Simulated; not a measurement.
## Calculated 173Yb nuclear quadrupole resonance for YbH2

Cell: a COD entry, its atoms then relaxed with PBE in this cell.

Space group Pnma (No. 62); a = 5.8710, b = 3.5610, c = 6.7630 Å.

```csv
site,Wyckoff,site symmetry,x,y,z
Yb,4c,.m.,0.2583,0.2500,0.1113
H5,4c,.m.,0.0294,0.2500,0.8218
H9,4c,.m.,0.1419,0.2500,0.4291
```

One atom of each set is listed.

Computed with an electronic-structure code: DFT, PBE, plane waves and PAW, scalar-relativistic, 420 eV cutoff, Γ-centred 6×9×5 k-points, Fermi–Dirac smearing 0.05 eV.

173Yb: I = 5/2, Q = 2800 mb (year-2017 value). Static lattice, zero field.

Problem. Predict the zero-field 173Yb lines of each site.

Solution. For I = 5/2 and η = 0 the lines are 3|C_Q|/20 and twice that; η pulls their ratio below 2. At large η the states mix, and weaker lines appear at sums of the main ones; lines under 5 % of the strongest are left out.

```tsv
site	atoms	V_zz (10²¹ V/m²)	C_Q (MHz)	η	line frequencies (MHz)
Yb	4	-5.94	-402	0.72	87.9, 111.4, 199.3
```

Without spin–orbit coupling the gradients at and beside Yb can be off by some per cent, at some sites by more. With a gap of 0.4 eV under a smearing of 0.05 eV the band edges are partly filled, so small gradients can hang on the smearing and the k-mesh.

The relaxation (8 steps) took 4.9 min of wall time (4.9 min of CPU time) and 0.72 GiB at its peak, on 1 thread of Arm Neoverse V1 (aarch64; 8 cores open to the job, memory cap 2.5 GiB, no GPU), a shared host with a load of 0.6 a core.
